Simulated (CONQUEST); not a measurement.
# GaAs (F-43m) in CONQUEST: notebook

One crystal, GaAs, is run at these levels: PBE; tasks: equation of state.

All numbers are computed with CONQUEST 1.3; they aren't measurements. Logs are shortened: lines on timing, memory, paths and dates and some standing lists are left out, and cuts for length are marked.

## 1. Starting point

It takes space group F-43m (No. 216, cubic). Conventional cell: a = 5.654 Å, b = 5.654 Å, c = 5.654 Å, α = 90.00°, β = 90.00°, γ = 90.00°. As (site symmetry -43m) is surrounded by 4 Ga at 2.45 Å. Ga (site symmetry -43m) is surrounded by 4 As at 2.45 Å.

## 2. Equation of state, PBE, 21.23 Å³/atom (volume scaled by 0.94)

Conquest_input reads:

```
IO.Title GaAs
IO.Coordinates coords.dat
IO.FractionalAtomicCoords T
IO.Iprint 2
IO.Iprint_init 1
General.NumberOfSpecies 2
General.PseudopotentialType hamann
AtomMove.TypeOfRun static
AtomMove.FullStress T
Grid.PointsAlongX 40
Grid.PointsAlongY 40
Grid.PointsAlongZ 60
DM.SolutionMethod diagon
Diag.MPMesh T
Diag.GammaCentred T
Diag.MPMeshX 7
Diag.MPMeshY 7
Diag.MPMeshZ 5
Diag.kT 0.00183747
minE.SCTolerance 1e-6
SC.MaxIters 100
IO.AtomChargeOutput T
%block ChemicalSpeciesLabel
1 74.920 As
2 69.720 Ga
%endblock
```

coords.dat reads:

```
    7.4004690567     0.0000000000     0.0000000000
    0.0000000000     7.4004690567     0.0000000000
    0.0000000000     0.0000000000    10.4658437073
4
  0.0000000000   0.5000000000   0.2500000000 1 T T T
  0.5000000000   0.0000000000   0.7500000000 1 T T T
  0.0000000000   0.0000000000   0.0000000000 2 T T T
  0.5000000000   0.5000000000   0.5000000000 2 T T T
```

Potentials or basis: PseudoDojo NC PBE, DZ, grid of 40 × 40 × 60 points.

Run with:

```bash
Conquest
```

Log:

```text
Simulation cell dimensions:     7.4005 a0 x     7.4005 a0 x    10.4658 a0

      Atomic coordinates (a0)
         Atom         X         Y         Z  Species
            1    0.0000    3.7002    2.6165        1
            2    3.7002    0.0000    7.8494        1
            3    0.0000    0.0000    0.0000        2
            4    3.7002    3.7002    5.2329        2

         Monkhorst-Pack mesh:   7 x   7 x   5 gamma-centred
        This calculation includes non-local pseudopotentials,
         with a maximum core radius of      8.05697590

    Job title: GaAs
    Job to be run: static calculation

[... 5 lines left out ...]
      Using Fermi-Dirac smearing

    Integration grid size:     40 x   40 x   60

    Integration grid spacing:  0.185 a0 x 0.185 a0 x 0.174 a0

    Number of species:  2
    --------------------------------------------------------
    |   #  mass (au)  Charge (e)  SF Rad (a0)  NSF  Label  |
    --------------------------------------------------------
    |   1     74.920      15.000        7.215   13  As     |
    |   2     69.720      13.000        8.326   13  Ga     |
    --------------------------------------------------------
          SCF tolerance:                 0.00000100
          SCF iterations:               100

    The functional used will be GGA PBE96

           radial cut-off to be used is taken to be max PAO cut-off radius for this species:    6.962356

           greatest ang. mom. for making density from PAOs:  2

           radial cut-off to be used is taken to be max PAO cut-off radius for this species:    8.056976

           greatest ang. mom. for making density from PAOs:  2
    Minimum blocs/proc is     1500. Maximum blocs/proc is     1500
    set_atom_dens: In set_atomic_density, electrons :      56.000000000000
 matrix_size & matrix_size_padH =           52          52

    Screened ion int: energy:    -285.089887677371 Ha

    new_SC_potl: Starting.  Tolerance:  0.10000E-05

    PulayMixSC: Starting Pulay mixing, A_up =  0.500 A_dn =  0.500
    PulayMixSC: Spin non-polarised calculation.
          Harris-Foulkes Energy            :      -365.051614210206083 Ha
          (TS=0 as O(N) or entropic contribution is negligible)
          DFT Total Energy                 :      -365.032612658233120 Ha
          Total number of electrons        :        55.999999999999417
    PulayMixSC: Pulay iteration     1 residual:              0.12413E-02
          Harris-Foulkes Energy            :      -365.041813340295505 Ha
          GroundState Energy (E-(1/2)TS)   :      -365.041813348970152 Ha
          Free Energy (E-TS)               :      -365.041813357644855 Ha
          DFT Total Energy                 :      -365.041582587767834 Ha
          Total number of electrons        :        56.000007569932272
    PulayMixSC: Pulay iteration     2 residual:              0.47073E-03
          Harris-Foulkes Energy            :      -365.041631938489161 Ha
          GroundState Energy (E-(1/2)TS)   :      -365.041631946525115 Ha
          Free Energy (E-TS)               :      -365.041631954561069 Ha
          DFT Total Energy                 :      -365.041614621873919 Ha
          Total number of electrons        :        56.000012406168182
    PulayMixSC: Pulay iteration     3 residual:              0.18397E-03
          Harris-Foulkes Energy            :      -365.041620049920994 Ha
          GroundState Energy (E-(1/2)TS)   :      -365.041620057392947 Ha
          Free Energy (E-TS)               :      -365.041620064864901 Ha
          DFT Total Energy                 :      -365.041619767669488 Ha
          Total number of electrons        :        56.000015594707250
    PulayMixSC: Pulay iteration     4 residual:              0.87740E-05
          Harris-Foulkes Energy            :      -365.041619875701485 Ha
          GroundState Energy (E-(1/2)TS)   :      -365.041619883028488 Ha
          Free Energy (E-TS)               :      -365.041619890355491 Ha
          DFT Total Energy                 :      -365.041619865740188 Ha
          Total number of electrons        :        56.000015658322255
    PulayMixSC: Pulay iteration     5 residual:              0.10522E-05
          Harris-Foulkes Energy            :      -365.041619868921941 Ha
          GroundState Energy (E-(1/2)TS)   :      -365.041619876233483 Ha
          Free Energy (E-TS)               :      -365.041619883545081 Ha
          DFT Total Energy                 :      -365.041619868415580 Ha
          Total number of electrons        :        56.000015629646143
    PulayMixSC: Pulay iteration     6 residual:              0.31621E-06
    PulayMixSC: Reached SCF tolerance of  0.31621E-06 after      6 iterations
      | Number of electrons      =        56.000016
      |* band energy as 2Tr[K.H] =       -49.833962558804487 Ha
      |  screened ion-ion energy =      -285.089887677371337 Ha
      |  Ha correction           =         0.157719701859057 Ha
      |  XC correction           =       -30.275496766689706 Ha
      | GS Energy as E-(1/2)TS   =      -365.041619876233483 Ha
      | Free Energy as E-TS      =      -365.041619883545081 Ha
      |* Harris-Foulkes energy   =      -365.041619868921941 Ha
      |* DFT total energy        =      -365.041619868415580 Ha
      |  estimated accuracy      =        -0.000000000506361 Ha

    force: Forces on atoms (Ha/a0)
    force:  Atom   X              Y              Z
    force:     1   0.0000000000  -0.0000000000   0.0000000000
    force:     2  -0.0000000000   0.0000000000  -0.0000000000
    force:     3  -0.0000000000   0.0000000000   0.0000000000
    force:     4  -0.0000000000  -0.0000000000  -0.0000000000

    force: Maximum force :        0.00000000(Ha/a0) on atom         1 in z direction
    force: Force Residual:        0.00000000 Ha/a0
    force: Total stress:        -10.16962463     0.00000000     0.00000000 GPa
                             0.00000000   -10.16962463     0.00000000
                             0.00000000     0.00000000    -9.97512423
    force: Average pressure:     10.10479116 GPa

    force: Finished force
    get_E_and_F: Change in energy during last step of electronic optimisation:  0.67795E-08

    BIBLIOGRAPHY: Please consider citing the following references in the conquest.bib file

    CONQUEST:         Bowler2002pt, Miyazaki2004, Nakata2020
    Basis:            Bowler2019
    DM:               Bowler:2006xr
    Pseudopotentials: Hamann2013, Bowler2019
    XC functional:    Perdew1996
```

It took 38 s on 1 thread of Intel Xeon Platinum 8488C (Sapphire Rapids), shared host; peak memory 0.69 GiB.

What came out:

```
Free energy            : -9933.2885 eV
Pressure               : 10.1 GPa
Band gap on the k mesh : 0.99 eV
Mulliken charges       : As -0.57; Ga +0.57 e
```

Caveat: the atomic basis is small; Mulliken charges move with the basis; an odd mesh through Γ misses points on the zone boundary, where band edges often lie; the basis of atomic orbitals isn't converged, which shifts pressures, moduli and gaps; the run breaks the cell's symmetry a little.

## 3. Equation of state, PBE, 21.69 Å³/atom (volume scaled by 0.96)

Conquest_input is that of step 2.

coords.dat reads:

```
    7.4525867531     0.0000000000     0.0000000000
    0.0000000000     7.4525867531     0.0000000000
    0.0000000000     0.0000000000    10.5395492606
4
  0.0000000000   0.5000000000   0.2500000000 1 T T T
  0.5000000000   0.0000000000   0.7500000000 1 T T T
  0.0000000000   0.0000000000   0.0000000000 2 T T T
  0.5000000000   0.5000000000   0.5000000000 2 T T T
```

Potentials or basis: PseudoDojo NC PBE, DZ, grid of 40 × 40 × 60 points.

Run with:

```bash
Conquest
```

Run time: 38 s. Hardware: 1 thread of Intel Xeon Platinum 8488C (Sapphire Rapids), shared host; peak memory 0.68 GiB.

The run converged. Its results:

| Item | Value |
| --- | --- |
| Free energy | -9933.3915 eV |
| Pressure | 8.1 GPa |
| Band gap on the k mesh | 0.82 eV |
| Mulliken charges | As -0.56; Ga +0.56 e |

Caveat: the atomic basis is small; Mulliken charges move with the basis; an odd mesh through Γ misses points on the zone boundary, where band edges often lie; the basis of atomic orbitals isn't converged, which shifts pressures, moduli and gaps; the run breaks the cell's symmetry a little.

## 4. Equation of state, PBE, 22.14 Å³/atom (volume scaled by 0.98)

Conquest_input is that of step 3.

coords.dat reads:

```
    7.5039855273     0.0000000000     0.0000000000
    0.0000000000     7.5039855273     0.0000000000
    0.0000000000     0.0000000000    10.6122381042
4
  0.0000000000   0.5000000000   0.2500000000 1 T T T
  0.5000000000   0.0000000000   0.7500000000 1 T T T
  0.0000000000   0.0000000000   0.0000000000 2 T T T
  0.5000000000   0.5000000000   0.5000000000 2 T T T
```

Run with:

```bash
Conquest
```

Wall time 35 s (1 thread of Intel Xeon Platinum 8488C (Sapphire Rapids), shared host); peak memory 0.66 GiB.

Results (log left out):

```yaml
Free_energy: -9933.4709 eV
Pressure: 6.0 GPa
Band_gap_on_the_k_mesh: 0.65 eV
Mulliken_charges: As -0.56; Ga +0.56 e
```

Caveat: the atomic basis is small; Mulliken charges move with the basis; an odd mesh through Γ misses points on the zone boundary, where band edges often lie; the basis of atomic orbitals isn't converged, which shifts pressures, moduli and gaps; the run breaks the cell's symmetry a little.

## 5. Equation of state, PBE, 22.59 Å³/atom

Conquest_input is that of step 4.

coords.dat reads:

```
    7.5546896704     0.0000000000     0.0000000000
    0.0000000000     7.5546896704     0.0000000000
    0.0000000000     0.0000000000    10.6839445908
4
  0.0000000000   0.5000000000   0.2500000000 1 T T T
  0.5000000000   0.0000000000   0.7500000000 1 T T T
  0.0000000000   0.0000000000   0.0000000000 2 T T T
  0.5000000000   0.5000000000   0.5000000000 2 T T T
```

Run with:

```bash
Conquest
```

Run time: 34 s. Hardware: 1 thread of Intel Xeon Platinum 8488C (Sapphire Rapids), shared host; peak memory 0.64 GiB.

Results (log left out):

| Item | Value |
| --- | --- |
| Free energy | -9933.5270 eV |
| Pressure | 4.1 GPa |
| Band gap on the k mesh | 0.49 eV |
| Mulliken charges | As -0.55; Ga +0.55 e |

Caveat: the atomic basis is small; Mulliken charges move with the basis; an odd mesh through Γ misses points on the zone boundary, where band edges often lie; the basis of atomic orbitals isn't converged, which shifts pressures, moduli and gaps.

## 6. Equation of state, PBE, 23.04 Å³/atom (volume scaled by 1.02)

Conquest_input is that of step 5.

coords.dat reads:

```
    7.6047221858     0.0000000000     0.0000000000
    0.0000000000     7.6047221858     0.0000000000
    0.0000000000     0.0000000000    10.7547012527
4
  0.0000000000   0.5000000000   0.2500000000 1 T T T
  0.5000000000   0.0000000000   0.7500000000 1 T T T
  0.0000000000   0.0000000000   0.0000000000 2 T T T
  0.5000000000   0.5000000000   0.5000000000 2 T T T
```

Potentials or basis: PseudoDojo NC PBE, DZ, grid of 40 × 40 × 60 points.

Run with:

```bash
Conquest
```

It took 34 s on 1 thread of Intel Xeon Platinum 8488C (Sapphire Rapids), shared host; peak memory 0.64 GiB.

Results (log left out):

```yaml
Free_energy: -9933.5660 eV
Pressure: 2.9 GPa
Band_gap_on_the_k_mesh: 0.33 eV
Mulliken_charges: As -0.55; Ga +0.55 e
```

Caveat: the atomic basis is small; Mulliken charges move with the basis; an odd mesh through Γ misses points on the zone boundary, where band edges often lie; the basis of atomic orbitals isn't converged, which shifts pressures, moduli and gaps; the run breaks the cell's symmetry a little.

## 7. Equation of state, PBE, 23.49 Å³/atom (volume scaled by 1.04)

Conquest_input is that of step 6.

coords.dat reads:

```
    7.6541048825     0.0000000000     0.0000000000
    0.0000000000     7.6541048825     0.0000000000
    0.0000000000     0.0000000000    10.8245389321
4
  0.0000000000   0.5000000000   0.2500000000 1 T T T
  0.5000000000   0.0000000000   0.7500000000 1 T T T
  0.0000000000   0.0000000000   0.0000000000 2 T T T
  0.5000000000   0.5000000000   0.5000000000 2 T T T
```

Run with:

```bash
Conquest
```

It took 34 s on 1 thread of Intel Xeon Platinum 8488C (Sapphire Rapids), shared host; peak memory 0.64 GiB.

It converged, with:

| Property | Result |
| --- | --- |
| Free energy | -9933.5916 eV |
| Pressure | 1.7 GPa |
| Band gap on the k mesh | 0.19 eV |
| Mulliken charges | As -0.54; Ga +0.54 e |

Caveat: the atomic basis is small; Mulliken charges move with the basis; an odd mesh through Γ misses points on the zone boundary, where band edges often lie; the basis of atomic orbitals isn't converged, which shifts pressures, moduli and gaps; the run breaks the cell's symmetry a little.

## 8. Equation of state, PBE, 23.94 Å³/atom (volume scaled by 1.06)

Conquest_input is that of step 7.

coords.dat reads:

```
    7.7028584573     0.0000000000     0.0000000000
    0.0000000000     7.7028584573     0.0000000000
    0.0000000000     0.0000000000    10.8934868988
4
  0.0000000000   0.5000000000   0.2500000000 1 T T T
  0.5000000000   0.0000000000   0.7500000000 1 T T T
  0.0000000000   0.0000000000   0.0000000000 2 T T T
  0.5000000000   0.5000000000   0.5000000000 2 T T T
```

Run with:

```bash
Conquest
```

It took 33 s on 1 thread of Intel Xeon Platinum 8488C (Sapphire Rapids), shared host; peak memory 0.62 GiB.

Results (log left out):

| Property | Result |
| --- | --- |
| Free energy | -9933.6023 eV |
| Pressure | 0.3 GPa |
| Band gap on the k mesh | none (metal or under the smearing width) |
| Mulliken charges | As -0.53; Ga +0.53 e |

Caveat: the atomic basis is small; Mulliken charges move with the basis; the basis of atomic orbitals isn't converged, which shifts pressures, moduli and gaps; the run breaks the cell's symmetry a little.

## 9. Equation of state, PBE

Potentials or basis: PseudoDojo NC PBE, DZ, grid of 40 × 40 × 60 points.

This step only gathers the single runs of the series.

Results:

| Quantity | Value |
| --- | --- |
| Equilibrium volume | 24.23 Å³/atom (rough: see the caveat) |
| Bulk modulus | 44 GPa (rough) |

Energy against volume, from the lowest point:
| volume (Å³/atom) | energy (meV/atom) |
| --- | --- |
| 21.234 | 78.45 |
| 21.686 | 52.71 |
| 22.138 | 32.86 |
| 22.590 | 18.83 |
| 23.041 | 9.08 |
| 23.493 | 2.69 |
| 23.945 | 0.00 |

Caveat: the minimum lies near or beyond the end of the volumes run; the atomic basis is small; the fit is doubtful: noisy points or a state that changes with volume; the basis of atomic orbitals isn't converged, which shifts pressures, moduli and gaps.
